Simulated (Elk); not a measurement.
# InP (F-43m) in Elk: further runs

One crystal, InP, is run at these levels: OLYP, revTPSS, optB88-PBEc, PBE; tasks: Compton profile, band structure, equation of state.

Everything below comes from runs of Elk 11.2.3 (patched build). Logs are shortened: lines on timing, memory, paths and dates and some standing lists are left out, and cuts for length are marked.

**Measured values to compare with.**

A printed reference work, data compilation reports, for a bulk crystal of InP: bulk modulus 71 GPa.

How close the calculation comes is told below.

## 1. The crystal as given

It takes space group F-43m (No. 216, cubic). The conventional cell has a = 5.861 Å, b = 5.861 Å, c = 5.861 Å, α = 90.00°, β = 90.00°, γ = 90.00°. In (site symmetry -43m) has 4 P at 2.54 Å as nearest neighbours. P (site symmetry -43m) has 4 In at 2.54 Å as nearest neighbours.

## 2. Compton profile, OLYP (cell strained at random at fixed volume)

run.py

```python
from ase.io import read
from ase.calculators.elk import ELK, ElkProfile

atoms = read("InP.xyz", format="extxyz")
params = {
    'tasks': [[0], [170], [171]],
    'xctype': [100, 110, 131],
    'ngridk': [5, 5, 5],
    'nempty': 8,
    'epspot': 1e-06,
    'epsengy': 1e-05,
    'maxscl': 120,
    'stype': 3,
    'swidth': 0.001837466,
    'mixsdb': 8,
    'plot1d': [[2, 60], [0.0, 0.0, 0.0], [3.0, 0.0, 0.0]],
    'hkmax': 6.0,
}
atoms.calc = ELK(profile=ElkProfile(command="elk", sppath="./"), directory=".", **params)
print("energy (eV)", atoms.get_potential_energy())
print("Fermi level (eV)", atoms.calc.get_fermi_level())
```

InP.xyz

```xyz
2
Lattice="-0.0266340000 2.9659610000 2.9156990000 2.9285660000 0.0265430000 2.8625230000 2.9609510000 2.9451700000 -0.0058430000" Properties=species:S:1:pos:R:3 pbc="T T T"
In     0.0000000000      0.0000000000      0.0000000000
P      4.3971622500      4.4532555000      4.3292842500
```

In.in

```
 'In'                                       : spsymb
 'indium'                                   : spname
  -49.0000                                  : spzn
   209300.4102                              : spmass
  0.285714E-06    2.4500    54.7600    600    : rminsp, rmt, rmaxsp, nrmt
  16                                        : nstsp
   1   0   1   2.00000  T                   : nsp, lsp, ksp, occsp, spcore
   2   0   1   2.00000  T
   2   1   1   2.00000  T
   2   1   2   4.00000  T
   3   0   1   2.00000  T
   3   1   1   2.00000  T
   3   1   2   4.00000  T
   3   2   2   4.00000  T
   3   2   3   6.00000  T
   4   0   1   2.00000  T
   4   1   1   2.00000  F
   4   1   2   4.00000  F
   4   2   2   4.00000  F
   4   2   3   6.00000  F
   5   0   1   2.00000  F
   5   1   1   1.00000  F
   1                                        : apword
    0.1500   0  F                           : apwe0, apwdm, apwve
   0                                        : nlx
   5                                        : nlorb
   0   2                                    : lorbl, lorbord
    0.1500   0  F                           : lorbe0, lorbdm, lorbve
    0.1500   1  F
   1   2                                    : lorbl, lorbord
    0.1500   0  F                           : lorbe0, lorbdm, lorbve
    0.1500   1  F
   2   2                                    : lorbl, lorbord
    0.1500   0  F                           : lorbe0, lorbdm, lorbve
    0.1500   1  F
   1   2                                    : lorbl, lorbord
    0.1500   0  F                           : lorbe0, lorbdm, lorbve
   -2.7840   0  T
   2   2                                    : lorbl, lorbord
    0.1500   0  F                           : lorbe0, lorbdm, lorbve
   -0.6687   0  T
```

P.in

```
 'P'                                        : spsymb
 'phosphorus'                               : spname
  -15.0000                                  : spzn
   56461.71230                              : spmass
  0.516398E-06    2.0700    39.7177    400    : rminsp, rmt, rmaxsp, nrmt
   7                                        : nstsp
   1   0   1   2.00000  T                   : nsp, lsp, ksp, occsp, spcore
   2   0   1   2.00000  T
   2   1   1   2.00000  T
   2   1   2   4.00000  T
   3   0   1   2.00000  F
   3   1   1   1.00000  F
   3   1   2   2.00000  F
   1                                        : apword
    0.1500   0  F                           : apwe0, apwdm, apwve
   0                                        : nlx
   3                                        : nlorb
   0   2                                    : lorbl, lorbord
    0.1500   0  F                           : lorbe0, lorbdm, lorbve
    0.1500   1  F
   1   2                                    : lorbl, lorbord
    0.1500   0  F                           : lorbe0, lorbdm, lorbve
    0.1500   1  F
   0   2                                    : lorbl, lorbord
    0.1500   0  F                           : lorbe0, lorbdm, lorbve
   -0.5151   0  T
```

Potentials or basis: APW+lo default.

Command:

```bash
> OMP_NUM_THREADS=2 python run.py
```

INFO.OUT:

```text
┌─────────────────────────┐
│ Elk code version 11.2.3 │
└─────────────────────────┘

All units are atomic (Hartree, Bohr, etc.)

┌─────────────────────────────────────────────────┐
│ Ground-state run starting from atomic densities │
└─────────────────────────────────────────────────┘

Lattice vectors :
 -0.5033096564E-01   5.604853990       5.509872575
   5.534187681      0.5015900056E-01   5.409384499
   5.595386462       5.565564694     -0.1104166975E-01

Reciprocal lattice vectors :
 -0.5569204183      0.5610246051      0.5645673155
  0.5684004750     -0.5702849074      0.5853078705
  0.5557292743      0.5690939565     -0.5738278151

Unit cell volume      :    339.6657870
Brillouin zone volume :   0.7302772989

Muffin-tin inner radius fraction :   0.1000000000E-01

Nuclei treated as point charges

Species : 1 (In)
 parameters loaded from : In.in
 name : indium
 nuclear charge    :   -49.00000000
 electronic charge :    49.00000000
 atomic mass :    209300.4102
 muffin-tin radius :    2.450000000
 number of radial points in muffin-tin :   1193
 inner part over the whole radius :   0.9980071429E-02
 number on inner part of muffin-tin    :    849
 approximate nuclear radius :   0.8768807633E-04
 number of mesh points to nuclear radius :    429
 atomic positions (lattice), magnetic fields (Cartesian) :
  1 :   0.00000000  0.00000000  0.00000000    0.00000000  0.00000000  0.00000000

Species : 2 (P)
 parameters loaded from : P.in
 name : phosphorus
 nuclear charge    :   -15.00000000
 electronic charge :    15.00000000
 atomic mass :    56461.71230
 muffin-tin radius :    2.070000000
 number of radial points in muffin-tin :    793
 inner part over the whole radius :   0.9979188219E-02
 number on inner part of muffin-tin    :    553
 approximate nuclear radius :   0.6081821256E-04
 number of mesh points to nuclear radius :    249
 atomic positions (lattice), magnetic fields (Cartesian) :
  1 :   0.75000000  0.75000000  0.75000000    0.00000000  0.00000000  0.00000000

Total number of atoms per unit cell :    2
Total muffin-tin volume :    98.75436495
 ratio of muffin-tin to unit cell volume :   0.2907398058

Spin treatment :
 spin-unpolarised

Number of Bravais lattice symmetries :    2
Number of crystal symmetries         :    1
Crystal has no inversion symmetry
Complex Hermitian eigensolver will be used

k-point grid :      5     5     5
k-point offset :    0.000000000       0.000000000       0.000000000
k-point set is reduced with full crystal symmetry group
Total number of k-points :      125

Muffin-tin radius times maximum |G+k| :    7.000000000
 using average radius
Maximum |G+k| for APW functions       :    3.097345133
[... 66 lines left out ...]
 correlation                 :     -3.1335144250782
 electron entropic           :    -0.47856693621609E-09
 total energy                :     -6228.3258770141
[... 9 lines left out ...]
Charges :
 core                        :    40.00000000
 valence                     :    24.00000000
 interstitial                :    3.825396255
 muffin-tins (core leakage)
  species : 1 (In)
   atom 1                    :    46.94897052     (  0.2956266057E-03)
  species : 2 (P)
   atom 1                    :    13.22563322     (  0.6251509204E-03)
 total in muffin-tins        :    60.17460375
 total calculated charge     :    63.99854939
 total charge                :    64.00000000
 error                       :   0.1450607740E-02

┌─────────────────┐
│ Loop number : 2 │
└─────────────────┘

Energies :
 Fermi                       :     0.78968314188424E-01
 sum of occupied eigenvalues :     -3743.1255531614
 electron kinetic            :      6525.5447816653
 core electron kinetic       :      6305.9853096691
 Coulomb                     :     -12571.620074492
 Coulomb potential           :     -10020.136003497
 nuclear-nuclear             :     -596.70305962866
 electron-nuclear            :     -13940.532937079
 Madelung                    :     -7561.5520727437
 xc potential                :     -248.53433132938
 exchange                    :     -182.88193309210
 correlation                 :     -3.1335116227711
 electron entropic           :    -0.52243711178379E-09
 total energy                :     -6232.0907375425
[... 9 lines left out ...]
Charges :
 core                        :    40.00000000
 valence                     :    24.00000000
 interstitial                :    3.826966005
 muffin-tins (core leakage)
  species : 1 (In)
   atom 1                    :    46.95181626     (  0.2955883342E-03)
  species : 2 (P)
   atom 1                    :    13.22121773     (  0.6257077323E-03)
 total in muffin-tins        :    60.17303399
 total calculated charge     :    63.99854993
 total charge                :    64.00000000
 error                       :   0.1450070916E-02

RMS change in Kohn-Sham potential (target) :    97.97130453     (  0.1000000000E-05)
Absolute change in total energy (target)   :    3.764860528     (  0.1000000000E-04)

[... 15 loops left out; their totals and residuals stand in TOTENERGY.OUT and RMSDVS.OUT ...]

┌──────────────────┐
│ Loop number : 18 │
└──────────────────┘

Energies :
 Fermi                       :     0.19217675505059
 sum of occupied eigenvalues :     -3735.3788936375
 electron kinetic            :      6526.8751719658
 core electron kinetic       :      6306.7301210447
 Coulomb                     :     -12568.810011878
 Coulomb potential           :     -10018.039213438
 nuclear-nuclear             :     -596.70305962866
 electron-nuclear            :     -13936.941295916
 Madelung                    :     -7559.7904051593
 xc potential                :     -244.21485216507
 exchange                    :     -182.75362876236
 correlation                 :     -3.1332235667072
 electron entropic           :    -0.65192585367867E-07
 total energy                :     -6227.8216923069
[... 9 lines left out ...]
Charges :
 core                        :    40.00000000
 valence                     :    24.00000000
 interstitial                :    3.896115908
 muffin-tins (core leakage)
  species : 1 (In)
   atom 1                    :    47.10388265     (  0.2951501427E-03)
  species : 2 (P)
   atom 1                    :    13.00000144     (  0.6421417064E-03)
 total in muffin-tins        :    60.10388409
 total calculated charge     :    63.99861740
 total charge                :    64.00000000
 error                       :   0.1382601605E-02

RMS change in Kohn-Sham potential (target) :   0.2764283979E-06 (  0.1000000000E-05)
Absolute change in total energy (target)   :   0.6962236512E-06 (  0.1000000000E-04)

Convergence targets achieved

┌──────────────────┐
│ Loop number : 19 │
└──────────────────┘

Energies :
 Fermi                       :     0.19217675802781
 sum of occupied eigenvalues :     -3735.3788936326
 electron kinetic            :      6526.8751721341
 core electron kinetic       :      6306.7301211566
 Coulomb                     :     -12568.810012232
 Coulomb potential           :     -10018.039213633
 nuclear-nuclear             :     -596.70305962866
 electron-nuclear            :     -13936.941296428
 Madelung                    :     -7559.7904054155
 xc potential                :     -244.21485213361
 exchange                    :     -182.75362876994
 correlation                 :     -3.1332235665778
 electron entropic           :    -0.65192496191377E-07
 total energy                :     -6227.8216924996
[... 9 lines left out ...]
Charges :
 core                        :    40.00000000
 valence                     :    24.00000000
 interstitial                :    3.896115911
 muffin-tins (core leakage)
  species : 1 (In)
   atom 1                    :    47.10388264     (  0.2951501432E-03)
  species : 2 (P)
   atom 1                    :    13.00000145     (  0.6421417217E-03)
 total in muffin-tins        :    60.10388409
 total calculated charge     :    63.99861740
 total charge                :    64.00000000
 error                       :   0.1382601627E-02

┌──────────────────────────────┐
│ Self-consistent loop stopped │
└──────────────────────────────┘

Warning : core states of species 1 leak from the muffin-tin :   0.2951501432E-03

Warning : core states of species 2 leak from the muffin-tin :   0.6421417217E-03

Wrote STATE.OUT
```

Wall time 5.5 min (2 threads of Arm Neoverse N1, shared host); peak memory 0.12 GiB.

Results:

```
Free energy            : -169467.6615 eV
Band gap on the k mesh : 0.92 eV, direct
```

Caveat: the basis is light, so values aren't converged; spin-orbit coupling is left out, which moves the levels of the heavy elements; some core charge leaks from the spheres.

## 3. Compton profile, revTPSS (atoms moved at random, drawn with an rms of 0.05 Å)

run.py

```python
from ase.io import read
from ase.calculators.elk import ELK, ElkProfile

atoms = read("POSCAR", format="vasp")
params = {
    'tasks': [[0], [170], [171]],
    'xctype': [100, 212, 241],
    'ngridk': [6, 6, 6],
    'nempty': 8,
    'epsengy': 1e-05,
    'maxscl': 80,
    'stype': 3,
    'swidth': 0.003674932,
    'lmaxo': 4,
    'mixtype': 1,
    'beta0': 0.15,
    'metagga': True,
    'plot1d': [[2, 60], [0.0, 0.0, 0.0], [3.0, 0.0, 0.0]],
    'hkmax': 6.0,
}
atoms.calc = ELK(profile=ElkProfile(command="elk", sppath="./"), directory=".", **params)
print("energy (eV)", atoms.get_potential_energy())
print("Fermi level (eV)", atoms.calc.get_fermi_level())
```

POSCAR

```
InP
1.0
    0.0000000000      2.9305000000      2.9305000000
    2.9305000000      0.0000000000      2.9305000000
    2.9305000000      2.9305000000      0.0000000000
In P
1 1
Direct
    0.0187940000     -0.0082940000     -0.0160980000
    0.7437990000      0.7512350000      0.7480500000
```

Changes to In.in since step 2:

```diff
@@ -4,3 +4,3 @@
    209300.4102                              : spmass
-  0.285714E-06    2.4500    54.7600    600    : rminsp, rmt, rmaxsp, nrmt
+  0.285714E-06    2.4000    54.7600    600    : rminsp, rmt, rmaxsp, nrmt
   16                                        : nstsp
```

Changes to P.in since step 2:

```diff
@@ -4,3 +4,3 @@
    56461.71230                              : spmass
-  0.516398E-06    2.0700    39.7177    400    : rminsp, rmt, rmaxsp, nrmt
+  0.516398E-06    2.0300    39.7177    400    : rminsp, rmt, rmaxsp, nrmt
    7                                        : nstsp
```

Potentials or basis: APW+lo default.

Command:

```bash
> OMP_NUM_THREADS=2 python run.py
```

INFO.OUT:

```text
┌─────────────────────────┐
│ Elk code version 11.2.3 │
└─────────────────────────┘

All units are atomic (Hartree, Bohr, etc.)

┌─────────────────────────────────────────────────┐
│ Ground-state run starting from atomic densities │
└─────────────────────────────────────────────────┘

Lattice vectors :
   0.000000000       5.537842412       5.537842412
   5.537842412       0.000000000       5.537842412
   5.537842412       5.537842412       0.000000000

Reciprocal lattice vectors :
 -0.5672954230      0.5672954230      0.5672954230
  0.5672954230     -0.5672954230      0.5672954230
  0.5672954230      0.5672954230     -0.5672954230

Unit cell volume      :    339.6657637
Brillouin zone volume :   0.7302773489

Muffin-tin inner radius fraction :   0.1000000000E-01

Nuclei treated as point charges

Species : 1 (In)
 parameters loaded from : In.in
[... 233 lines left out ...]

RMS change in Kohn-Sham potential (target) :   0.2479991280E-02 (   1000000.000    )
Absolute change in total energy (target)   :   0.3130344339E-06 (  0.1000000000E-05)

Convergence targets achieved

┌──────────────────┐
│ Loop number : 21 │
└──────────────────┘

Energies :
 Fermi                       :     0.18461601550235
 sum of occupied eigenvalues :     -3728.3396626963
 electron kinetic            :      6535.5631787580
 core electron kinetic       :      6314.7710315167
 Coulomb                     :     -12577.425324687
 Coulomb potential           :     -10027.116107544
 nuclear-nuclear             :     -596.60609183464
 electron-nuclear            :     -13945.319473807
 Madelung                    :     -7563.8672709151
 xc potential                :     -236.78673390995
 exchange                    :     -179.64580370246
 correlation                 :     -3.2746321934750
 electron entropic           :    -0.38967373410028E-04
 total energy                :     -6224.7826207926
[... 9 lines left out ...]
Charges :
 core                        :    40.00000000
 valence                     :    24.00000000
 interstitial                :    4.160559171
 muffin-tins (core leakage)
  species : 1 (In)
   atom 1                    :    46.93532742     (  0.3857429124E-03)
  species : 2 (P)
   atom 1                    :    12.90411341     (  0.9010075164E-03)
 total in muffin-tins        :    59.83944083
 total calculated charge     :    63.99803917
 total charge                :    64.00000000
 error                       :   0.1960834801E-02

┌──────────────────────────────┐
│ Self-consistent loop stopped │
└──────────────────────────────┘

Warning : core states of species 1 leak from the muffin-tin :   0.3857429124E-03

Warning : core states of species 2 leak from the muffin-tin :   0.9010075164E-03

Wrote STATE.OUT
```

elk.in:

```text
tasks
  0
  170
  171

xctype
  100 212 241

ngridk
  6 6 6

nempty
  8

epsengy
  1e-05

maxscl
  80

stype
  3

swidth
  0.003674932

lmaxo
  4

mixtype
  1

beta0
  0.15

metagga
  .true.

plot1d
  2  60
  0.0  0.0  0.0
  3.0  0.0  0.0

hkmax
  6.0

sppath
  './'

avec
  0.00000000000000 5.53784241176512 5.53784241176512
  5.53784241176512 0.00000000000000 5.53784241176512
  5.53784241176512 5.53784241176512 0.00000000000000

atoms
  2
  'In.in' : spfname
  1
  0.01879400000000 -0.00829400000000 -0.01609800000000 0.0 0.0 0.00000000000000
  'P.in' : spfname
  1
  0.74379900000000 0.75123500000000 0.74805000000000 0.0 0.0 0.00000000000000
```

Wall time 13 min (2 threads of Arm Neoverse N1, shared host); peak memory 0.16 GiB.

These settings aren't checked as converged (typed here: maxscl = 80; lmaxo = 4): the numbers below hold their error.

What came out:

* Free energy: -169384.9642 eV
* Band gap on the k mesh: 0.43 eV, direct

Caveat: this program builds an approximate local potential for meta-GGAs, so gaps lie well below those of generalised Kohn-Sham codes, and volumes and moduli can be off by 1 to 2 % and 10 %; the basis is light, so values aren't converged; spin-orbit coupling is left out, which moves the levels of the heavy elements; some core charge leaks from the spheres.

(Part 1 of 3 ends here.)
